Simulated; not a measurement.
# TiSe2: response to strain

Aim: deform TiSe2 (equal xx and yy strain of -1 %) and compute stress, forces and field gradients with LAPW, PAW and all-electron datasets made for the crystal.

A COD entry behind a cell of this session may itself be a prediction, so a difference from it is no test against experiment.

Computed with an electronic-structure code (DFT PBEsol, scalar-relativistic, unless a step's input says otherwise).

**1. Starting point**

It takes space group P-3m1 (No. 164, trigonal). Conventional cell: a = 3.536 Å, b = 3.536 Å, c = 6.004 Å, α = 90.00°, β = 90.00°, γ = 120.00°. Around Ti (site symmetry -3m) lie 6 Se at 2.55 Å. Around Se (site symmetry 3m) lie 3 Ti at 2.55 Å.

As a file:

```
CELL_PARAMETERS angstrom
3.53600 0.00000 0.00000
-1.76800 3.06227 0.00000
0.00000 0.00000 6.00400
ATOMIC_POSITIONS crystal
Ti 0.00000 0.00000 0.00000
Se 0.33333 0.66667 0.25520
Se 0.66667 0.33333 0.74480
```

Atoms are numbered in the order of the input: Ti1, Se2, Se3.

**2. After the deformation**

Space group P-3m1 before, P-3m1 after.

**3. All-electron LAPW**

The input, input.yaml:

```yaml
crystal:
  lattice:
    - [3.5006417885, 0.0, 0.0]
    - [-1.7503208943, 3.0316447185, 0.0]
    - [0.0, 0.0, 6.004]
  atoms:
    - { symbol: Ti, position: [0.0, 0.0, 0.0] }
    - { symbol: Se, position: [0.3333333333, 0.6666666667, 0.2552] }
    - { symbol: Se, position: [0.6666666667, 0.3333333333, 0.7448] }
kpoints:
  mp_grid: { grid: [12, 12, 6] }
  band_path:
    path:
      - [0.0, 0.0, 0.0]
      - [0.5, 0.0, 0.0]
      - [0.3333333333, 0.3333333333, 0.0]
      - [0.0, 0.0, 0.0]
      - [0.0, 0.0, 0.5]
      - [0.5, 0.0, 0.5]
      - [0.3333333333, 0.3333333333, 0.5]
      - [0.0, 0.0, 0.5]
      - [0.5, 0.0, 0.5]
    npoints: 5
scf:
  occupations: { method: fermi_dirac, width: 0.03 }
hamiltonian:
  xc: pbesol
  pseudopotentials: { kind: all_electron, lapw: { basis_error: 0.001 } }
output:
  forces: true
  stress: true
  eigenvalues: true
```

On the command line:

```sh
$ dft run input.yaml --threads 1 --pin off --max-ram 6144MiB --backend cpu --events-out ev --progress --plain --runs-dir out
```

Output:

```text
LAPW: plane waves up to 8.476 Å⁻¹, error target 1.0e-3 eV per atom; small_component_spin mean_spin; Ti in spheres of 1.273 Å, 12 of its electrons in bands, Dirac shells []; Se in spheres of 1.264 Å, 24 of its electrons in bands, Dirac shells []
Engine: dft
Pseudopotentials: kind: all_electron
Pseudopotential: Ti, LAPW, valence charge 12, Koelling and Harmon's equation, gaussian nucleus
Pseudopotential: Se, LAPW, valence charge 24, Koelling and Harmon's equation, gaussian nucleus
Functional definition: PBEsol
  exchange = pbesol_x
  correlation = pbesol_c
Crystal: 3 atoms, lattice volume = 63.719 Å³
Basis set: ecut = 273.7419071951338 eV, 665 PW (Γ), exchange–correlation at level 2
Bands: 36, of which v1, the nominal top of the filled ones, is band 30 counted from 1 (29 counted from 0)
Symmetry: 12 space group operations
Space group: P-3m1 (ITA 164), of the structure as read, at distance tolerance 4.0e-5 Å
k-points: 100 of 864
Non-local potential: Ti, projectors of the file, none
Non-local potential: Se, projectors of the file, none
Initial density: superposition of atomic densities (chi_scale 0.1, normalization cell, long waves kept (reshape's long-wave potential 0.11 eV rms))
Initial wavefunctions: plane waves of lowest kinetic energy (no species holds an atomic orbital)
Functional: x = pbesol(κ = 0.804, μ = 0.12345679012345678), c = pbesol(β = 0.046)
iter 1 solved again at ethr=1.54e-3 eV; its pass at ethr=1.00e-1 eV (dr2=9.23e-1 eV) is discarded
SCF iter   1: F=—  HF=-155373.049219 eV  |F-HF|=—  |Δ(HF+E_count)|=         —  Δρ=3.18e-2  dr2=9.24e-1  ethr=1.54e-3  ⟨swp⟩=2.0  Hψ=23509  notcnv=0
preconditioner: auto → LDOS  [metal: Δε(μ)=0.035 eV  Ē_g=8.400 eV  σ=0.030 eV  W_gap=0.29  n_scr=22 (ndim 8)  ℏωp=18.6 eV  f_vac=0.045  D(μ)=0.45/eV (n_scr^D=2)  β→1.0]
SCF iter   2: F=—  HF=-155373.316658 eV  |F-HF|=—  |Δ(HF+E_count)|=   2.67e-1  Δρ=3.61e-2  dr2=1.24e0  ethr=1.54e-3  ⟨swp⟩=3.1  Hψ=12705  notcnv=0
iter 3 solved again at ethr=1.40e-4 eV; its pass at ethr=1.54e-3 eV (dr2=8.42e-2 eV) is discarded
SCF iter   3: F=—  HF=-155372.636551 eV  |F-HF|=—  |Δ(HF+E_count)|=   6.80e-1  Δρ=5.86e-3  dr2=8.42e-2  ethr=1.40e-4  ⟨swp⟩=2.0  Hψ=19402  notcnv=0
SCF iter   4: F=—  HF=-155372.625109 eV  |F-HF|=—  |Δ(HF+E_count)|=         —  Δρ=2.18e-3  dr2=4.85e-3  ethr=1.40e-4  ⟨swp⟩=2.7  Hψ=11580  notcnv=0
the basis was enlarged: its passes take 212.1 KiB over the memory plan, 1 of 1 planned eigensolver slots
SCF iter   5: F=—  HF=-155372.623652 eV  |F-HF|=—  |Δ(HF+E_count)|=   1.46e-3  Δρ=2.66e-4  dr2=1.88e-5  ethr=8.08e-6  ⟨swp⟩=2.3  Hψ=11051  notcnv=0
SCF iter   6: F=—  HF=-155372.623672 eV  |F-HF|=—  |Δ(HF+E_count)|=   1.97e-5  Δρ=4.87e-5  dr2=5.74e-7  ethr=3.14e-8  ⟨swp⟩=3.0  Hψ=11389  notcnv=0
SCF iter   7: F=—  HF=-155372.623672 eV  |F-HF|=—  |Δ(HF+E_count)|=   5.35e-8  Δρ=1.58e-5  dr2=5.44e-8  ethr=9.57e-10  ⟨swp⟩=2.5  Hψ=10981  notcnv=0
SCF iter   8: F=-155372.623672 eV  HF=-155372.623672 eV  |F-HF|=1.78e-9  |Δ(HF+E_count)|=   1.80e-8  Δρ=3.88e-6  dr2=4.23e-9  ethr=9.07e-11  ⟨swp⟩=3.0  Hψ=11425  notcnv=0
SCF 1 converged in 8 iterations: F = -155372.623672 eV  dr2 = 4.23e-9
NSCF: frozen V_eff on 41 k-points
SCF converged after 8 iterations
Free energy (F): -155372.623672 eV
Harris-Foulkes:  -155372.623672 eV  (|F-HF|=1.78e-9)
Internal energy: -155372.621046 eV  (E = F + TS)
E sigma→0 (E₀):  -155372.622359 eV
Entropy (-TS):   -0.002626 eV (-0.875 meV/atom)
Fermi energy:    10.380437 eV
--- Per-component energies (eV) ---
  E_band       = -3315.481374
  E_kinetic    = 158711.660909
  E_xc         = -5822.397027
  E_electrostatic = -308261.884928  (all electrons and nuclei)
  E_smearing   = -0.002626  (= −TS)
  E_closure    = 0.000000  (closes the sum)
  E_atoms      = -155354.288798  (free atoms, spherical and without spin; not in F)
  Σ components = -155372.623672   (vs F -155372.623672, Δ=0.00e0)
  Basis errors (estimates in eV, not in F): energy 3.9e-4 per atom: plane waves 3.5e-4 (2.0e-4 summed), levels above the bands 5.5e-88, relativity 2.8e-8, radial functions 4.1e-5, core shells 9.9e-7; eigenvalues (radial functions only) 1.3e-6; not estimated: angular momenta, meshes, grids; target (lapw.basis_error) 1.0e-3; muffin-tin radii Ti 1.273 Å, Se 1.264 Å
--- Forces (eV/Å), atoms counted from 1 ---
  atom   1  Ti     0.00000000    -0.00000000     0.00000000
  atom   2  Se    -0.00000000    -0.00000000     0.05550765
  atom   3  Se     0.00000000     0.00000000    -0.05550765
  max |Σ_I F_I| component: 4.63e-18 eV/Å
--- Stress (GPa, compression-positive) ---
       -0.887560       0.000000      -0.000000
       -0.000000      -0.887560       0.000000
       -0.000000       0.000000      -0.189173
  P = ⅓ Tr σ = -0.6548 GPa (-6.548 kbar)
--- Band table (eV; the first three rows and the last of 100) ---
  k-point 0: bands = ["-196.8426", "-196.8426", "-136.5113", "-136.5113", "-136.5113", "-136.5113", "-136.5008", "-136.5008", "-46.8793", "-36.9522", "-36.9522", "-36.9520", "-36.9520", "-36.9433", "-36.9433", "-36.9427", "-36.9427", "-36.9382", "-36.9377", "-23.2272", "-23.2057", "-23.2057", "-3.6839", "-2.2148", "4.8960", "8.1005", "8.1005", "10.5610", "10.8723", "10.8723", "10.9629", "10.9629", "11.0008", "13.8398", "13.8398", "16.0585"]
  k-point 1: bands = ["-196.8426", "-196.8426", "-136.5113", "-136.5113", "-136.5113", "-136.5113", "-136.5008", "-136.5008", "-46.8793", "-36.9523", "-36.9523", "-36.9519", "-36.9519", "-36.9433", "-36.9433", "-36.9427", "-36.9427", "-36.9382", "-36.9377", "-23.2273", "-23.2057", "-23.2057", "-3.6164", "-2.3313", "5.1634", "8.1136", "8.1136", "9.7425", "10.8643", "10.8643", "10.9097", "10.9097", "11.3791", "13.9240", "13.9240", "16.1462"]
  k-point 2: bands = ["-196.8426", "-196.8426", "-136.5113", "-136.5113", "-136.5113", "-136.5113", "-136.5008", "-136.5008", "-46.8793", "-36.9524", "-36.9524", "-36.9517", "-36.9517", "-36.9432", "-36.9432", "-36.9428", "-36.9428", "-36.9381", "-36.9378", "-23.2273", "-23.2057", "-23.2057", "-3.4347", "-2.6062", "5.8713", "8.1406", "8.1406", "8.5340", "10.7928", "10.7928", "10.8640", "10.8640", "11.5897", "14.0901", "14.0901", "16.3788"]
  k-point 99: bands = ["-196.8426", "-196.8426", "-136.5113", "-136.5113", "-136.5113", "-136.5113", "-136.5008", "-136.5008", "-46.8700", "-36.9518", "-36.9511", "-36.9511", "-36.9501", "-36.9433", "-36.9433", "-36.9430", "-36.9427", "-36.9368", "-36.9368", "-23.2766", "-23.2766", "-23.2007", "-1.8285", "-1.8285", "6.0128", "6.0128", "6.5074", "7.1818", "8.2804", "8.2804", "11.5613", "11.6843", "11.6843", "13.9224", "13.9224", "17.3635"]
```

Run time: 59 s. Hardware: 1 thread of Arm Neoverse V2, shared host; peak memory 0.66 GiB.

In short: pressure -0.65 GPa; no gap; largest force 0.056 eV/Å.

**4. Frozen-core PAW**

The input, input.yaml:

```yaml
crystal:
  lattice:
    - [3.5006417885, 0.0, 0.0]
    - [-1.7503208943, 3.0316447185, 0.0]
    - [0.0, 0.0, 6.004]
  atoms:
    - { symbol: Ti, position: [0.0, 0.0, 0.0] }
    - { symbol: Se, position: [0.3333333333, 0.6666666667, 0.2552] }
    - { symbol: Se, position: [0.6666666667, 0.3333333333, 0.7448] }
kpoints:
  mp_grid: { grid: [12, 12, 6] }
scf:
  occupations: { method: fermi_dirac, width: 0.03 }
hamiltonian:
  xc: pbesol
  pseudopotentials: { kind: paw }
output:
  forces: true
  stress: true
  eigenvalues: true
  efg: { contact_densities: true }
```

On the command line:

```sh
$ dft run input.yaml --threads 1 --pin off --max-ram 6144MiB --backend cpu --events-out ev --progress --plain --runs-dir out
```

Output:

```text
Engine: dft
Pseudopotentials: kind: paw
Pseudopotential: Ti, paw, valence charge 12, recommended cutoff 420 eV (normal)
Pseudopotential: Se, paw, valence charge 16, recommended cutoff 420 eV (normal)
Functional definition: PBEsol
  exchange = pbesol_x
  correlation = pbesol_c
Crystal: 3 atoms, lattice volume = 63.719 Å³
Basis set: ecut = 420 eV, 1275 PW (Γ), exchange–correlation on 48×48×90 points (8 copies of the dense FFT grid, shifted against one another)
Bands: 27, of which v1, the nominal top of the filled ones, is band 22 counted from 1 (21 counted from 0)
Symmetry: 12 space group operations
Space group: P-3m1 (ITA 164), of the structure as read, at distance tolerance 4.0e-5 Å
k-points: 100 of 864
Non-local potential: Ti, projectors of the file, l = 0: 3, l = 1: 2, l = 2: 3, l = 3: 1
Non-local potential: Se, projectors of the file, l = 0: 2, l = 1: 2, l = 2: 3, l = 3: 1
PAW form: soft (Blöchl's): semilocal exchange-correlation on the pseudo side does not see the compensation charge
PAW frozen core: Ti, regenerated for the run's functional, and the local potential with it (the file was generated under x = pbe(κ = 0.804, μ = 0.2195149727645171), c = pbe(β = 0.06672455060314922))
PAW frozen core: Se, regenerated for the run's functional, and the local potential with it (the file was generated under x = pbe(κ = 0.804, μ = 0.2195149727645171), c = pbe(β = 0.06672455060314922))
PAW one-centre angular grid: Ti, 590 points (default); XC on 64 Gauss nodes
PAW one-centre angular grid: Se, 590 points (default); XC on 64 Gauss nodes
Initial density: superposition of atomic densities (neutral atoms: chi_scale 0, normalization atom), corrected by the library's trained network
Initial wavefunctions: pseudopotential atomic-orbital guess
Functional: x = pbesol(κ = 0.804, μ = 0.12345679012345678), c = pbesol(β = 0.046)
SCF iter   1: F=—  HF=-13325.743200 eV  |F-HF|=—  |Δ(HF+E_count)|=         —  Δρ=5.07e-3  dr2=2.17e-2  ethr=1.77e-3  ⟨swp⟩=6.0  Hψ=10144  notcnv=0
preconditioner: auto → LDOS  [metal: Δε(μ)=0.026 eV  Ē_g=7.326 eV  σ=0.030 eV  W_gap=0.21  n_scr=22 (ndim 8)  ℏωp=18.6 eV  f_vac=0.031  D(μ)=0.83/eV (n_scr^D=2)  β→1.0]
SCF iter   2: F=—  HF=-13325.746586 eV  |F-HF|=—  |Δ(HF+E_count)|=   3.39e-3  Δρ=6.86e-3  dr2=5.35e-2  ethr=4.94e-5  ⟨swp⟩=2.2  Hψ=6217  notcnv=0  defer=18
SCF iter   3: F=—  HF=-13325.740301 eV  |F-HF|=—  |Δ(HF+E_count)|=   6.29e-3  Δρ=1.05e-3  dr2=1.81e-3  ethr=4.94e-5  ⟨swp⟩=2.1  Hψ=3792  notcnv=0  defer=18
SCF iter   4: F=—  HF=-13325.740084 eV  |F-HF|=—  |Δ(HF+E_count)|=   2.17e-4  Δρ=1.48e-4  dr2=3.73e-5  ethr=4.11e-6  ⟨swp⟩=2.0  Hψ=3251  notcnv=0  defer=18
SCF iter   5: F=—  HF=-13325.740073 eV  |F-HF|=—  |Δ(HF+E_count)|=   1.08e-5  Δρ=3.11e-5  dr2=7.22e-7  ethr=8.47e-8  ⟨swp⟩=2.0  Hψ=4776  notcnv=0  defer=18
SCF iter   6: F=-13325.740073 eV  HF=-13325.740073 eV  |F-HF|=4.85e-8  |Δ(HF+E_count)|=   1.97e-7  Δρ=1.06e-5  dr2=6.95e-8  ethr=2.27e-10  ⟨swp⟩=6.1  Hψ=11665  notcnv=0
SCF 1 converged in 6 iterations: F = -13325.740073 eV  dr2 = 6.95e-8
SCF converged after 6 iterations
Free energy (F): -13325.740073 eV
Harris-Foulkes:  -13325.740073 eV  (|F-HF|=4.85e-8)
Internal energy: -13325.737454 eV  (E = F + TS)
E sigma→0 (E₀):  -13325.738764 eV
Entropy (-TS):   -0.002619 eV (-0.873 meV/atom)
Fermi energy:    9.813980 eV
--- Per-component energies (eV) ---
  E_band       = -915.154720
  E_kinetic    = 509.955950
  E_local      = -5741.262226  (includes V_loc(G=0)·N_el)
  E_nonlocal   = -1177.548542
  E_hartree    = 2773.004185
  E_xc         = -304.606785
  E_vxc        = -319.323678  (∫ρ·V_xc dr)
  E_paw        = -4757.042373  (= ΣΔE_a)
  E_vpaw       = 267.020998  (= ΣTr[D̂ρ^β])
  E_aug_tail   = -0.001084  (compensation charges beyond the density's cutoff)
  E_ewald      = -4630.392863
  E_core_change = 2.156285  (= ΣΔE_core)
  E_smearing   = -0.002619  (= −TS)
  E_closure    = -0.000000  (closes the sum)
  Σ components = -13325.740073   (vs F -13325.740073, Δ=0.00e0)
--- Forces (eV/Å), atoms counted from 1 ---
  atom   1  Ti     0.00000000    -0.00000000     0.00000000
  atom   2  Se     0.00000000    -0.00000000     0.05560507
  atom   3  Se    -0.00000000     0.00000000    -0.05560507
  max |Σ_I F_I| component: 2.31e-18 eV/Å
--- Stress (GPa, compression-positive) ---
       -0.885341       0.000000       0.000000
        0.000000      -0.885341       0.000000
        0.000000       0.000000      -0.190698
  P = ⅓ Tr σ = -0.6538 GPa (-6.538 kbar)
--- PAW observables at the nuclei: V_zz in 10²¹ V/m², potentials from the cell's mean, atoms counted from 1 ---
  atom   1  Ti V_zz =    -2.628397   η = 0.0000   by run symmetry: allowed
            electrostatic potential = -2526.860823 V   contact ρ = 56638.489617 e/Å³
  atom   2  Se V_zz =    -2.502986   η = 0.0000   by run symmetry: allowed
            electrostatic potential = -4711.376850 V   contact ρ = 262401.549744 e/Å³
  atom   3  Se V_zz =    -2.502986   η = 0.0000   by run symmetry: allowed
            electrostatic potential = -4711.376850 V   contact ρ = 262401.549744 e/Å³
--- Band table (eV; the first three rows and the last of 100) ---
  k-point 0: bands = ["-47.4458", "-37.5299", "-37.5299", "-37.5297", "-37.5297", "-37.5209", "-37.5209", "-37.5203", "-37.5203", "-37.5157", "-37.5152", "-23.7919", "-23.7706", "-23.7706", "-4.2510", "-2.7812", "4.3300", "7.5340", "7.5340", "9.9943", "10.3056", "10.3056", "10.3957", "10.3957", "10.4344", "13.2736", "13.2736"]
  k-point 1: bands = ["-47.4458", "-37.5300", "-37.5300", "-37.5296", "-37.5296", "-37.5209", "-37.5209", "-37.5203", "-37.5203", "-37.5157", "-37.5152", "-23.7920", "-23.7706", "-23.7706", "-4.1835", "-2.8977", "4.5974", "7.5471", "7.5471", "9.1759", "10.2976", "10.2976", "10.3426", "10.3426", "10.8128", "13.3577", "13.3577"]
  k-point 2: bands = ["-47.4458", "-37.5301", "-37.5301", "-37.5294", "-37.5294", "-37.5208", "-37.5208", "-37.5204", "-37.5204", "-37.5156", "-37.5153", "-23.7920", "-23.7706", "-23.7706", "-4.0019", "-3.1726", "5.3054", "7.5741", "7.5741", "7.9674", "10.2257", "10.2257", "10.2972", "10.2972", "11.0236", "13.5238", "13.5238"]
  k-point 99: bands = ["-47.4363", "-37.5295", "-37.5288", "-37.5288", "-37.5279", "-37.5209", "-37.5209", "-37.5206", "-37.5204", "-37.5143", "-37.5143", "-23.8417", "-23.8417", "-23.7652", "-2.3949", "-2.3949", "5.4463", "5.4463", "5.9413", "6.6153", "7.7143", "7.7143", "10.9942", "11.1172", "11.1172", "13.3562", "13.3562"]
```

Run time: 8.9 s. Hardware: 1 thread of Arm Neoverse V2, shared host; peak memory 0.47 GiB.

Result: pressure -0.65 GPa; no gap; largest force 0.056 eV/Å; Vzz Ti1 -2.63 (η = 0.00), Se2 -2.50 (η = 0.00) (10²¹ V/m²).

(Continued in part 2 of 2.)
